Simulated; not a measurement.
Runs of the program on SrHI. Symmetry: P4/nmm, No. 129, tetragonal system. Conventional cell: a = 4.371 Å, b = 4.371 Å, c = 8.450 Å, α = 90.00°, β = 90.00°, γ = 90.00°. I (site symmetry 4mm) has 4 Sr at 3.20 Å and 4 H at 3.35 Å as nearest neighbours. Sr (site symmetry 4mm) has 4 H at 2.76 Å as nearest neighbours. Around H (site symmetry -4m2) lie 4 Sr at 2.76 Å and 4 H at 3.09 Å.

```tsv
task	level	cutoff (eV)	basis error allowed	gap on the mesh (eV)	pressure (GPa)	largest force (eV/Å)
single point	PBEsol	153	0.001 eV/atom	2.20	-0.6	1.70
band structure	r2SCAN	140	0.002 eV/atom	(b)	1.1	1.84
band structure	LDA	140	0.002 eV/atom	(a)	-1.9	1.66
band structure	PBEsol	140	0.002 eV/atom	2.20	-0.6	1.70
```

Alike in all rows: potentials or basis all-electron LAPW, scalar-relativistic; no spin polarisation; cell as given; k mesh 6 × 6 × 3; smearing fermi-dirac 0.05 eV.

**Question.** Fill in the values left out.

**Answer.** (a) 2.15; (b) 2.72.

Caveats: spin-orbit coupling is left out, which moves the levels of the heavy elements; forces of over 1 eV/Å show positions far from the minimum, so gaps and moduli don't describe the material at rest; the mesh misses the band edges, which the band path finds closer together (some runs); an odd mesh through Γ misses points on the zone boundary, where band edges often lie (some runs).

A k mesh can miss the band edges, and the runs leave out spin-orbit coupling on I, Sr.

Wall-clock times with 6 atoms in the input: PBEsol single point, 6 s; LDA band structure, 6.9 s; PBEsol band structure, 7.3 s; r2SCAN band structure, 8.4 s. They ran on 4 threads of Intel Xeon 6975P-C (Granite Rapids). Each time covers all that its run computed. The hosts were shared with other jobs. The program was a development build.
